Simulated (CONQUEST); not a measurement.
# Ge under changes of volume

One of the cells (22.639 Å³/atom); the others are scaled copies at fixed shape and fractional positions:

```
Ge
1.0
     4.00068    0.00000    0.00000
     0.00000    4.00068    0.00000
     0.00000    0.00000    5.65782
Ge
4
Direct
  0.00000 0.50000 0.25000
  0.50000 0.00000 0.75000
  0.00000 0.00000 0.50000
  0.50000 0.50000 0.00000
```

| Item | Value |
| --- | --- |
| Program | CONQUEST 1.3 |
| Functional | PBE |
| Potentials or basis | PseudoDojo NC PBE, DZ, grid of 40 × 40 × 60 points |
| k mesh | 7 × 7 × 5 |
| Occupations | fermi-dirac, width 0.05 eV |
| Spin | no spin polarisation |

```tsv
volume (Å³/atom)	energy over the lowest point (meV/atom)	pressure (GPa)	gap on the mesh (eV)
21.281	?	?	?
21.733	50.47	7.6	0.28
22.186	31.53	5.8	none
22.639	17.22	4.4	none
23.092	7.17	2.8	none
23.545	1.22	1.2	none
23.997	0.00	-0.1	none
```

Q: What does the run at 21.281 Å³/atom give?

A: Energy over the lowest point 75.75 meV/atom; pressure 9.9 GPa; gap on the mesh 0.50 eV.

Worked out: A Birch-Murnaghan fit of order 3 (a polynomial in V^(-2/3)) to the other rows has its minimum at 23.92 Å³/atom with B0 = V·E''(V) = 80 GPa (rough, since the energies scatter). It gives 73.45 meV/atom at 21.281 Å³/atom, against the run's 75.75, and -dE/dV = 8.9 GPa, against 9.9.

Energies are extrapolated to zero smearing.

Caveats: the atomic basis is small; the basis of atomic orbitals isn't converged, which shifts pressures, moduli and gaps; the run breaks the cell's symmetry a little (some runs); an odd mesh through Γ misses points on the zone boundary, where band edges often lie (some runs). Spin-orbit coupling on Ge is left out.

A gap of «none» marks a metal or a gap under the smearing width.

Run times: 7 timed runs behind this (PBE equation of state) took 33 to 41 s of wall time each (median 37 s), on one thread of Intel Xeon Platinum 8259CL (Skylake/Cascade Lake). Launch command: `Conquest`. The hosts were shared with other jobs, which can slow a run.
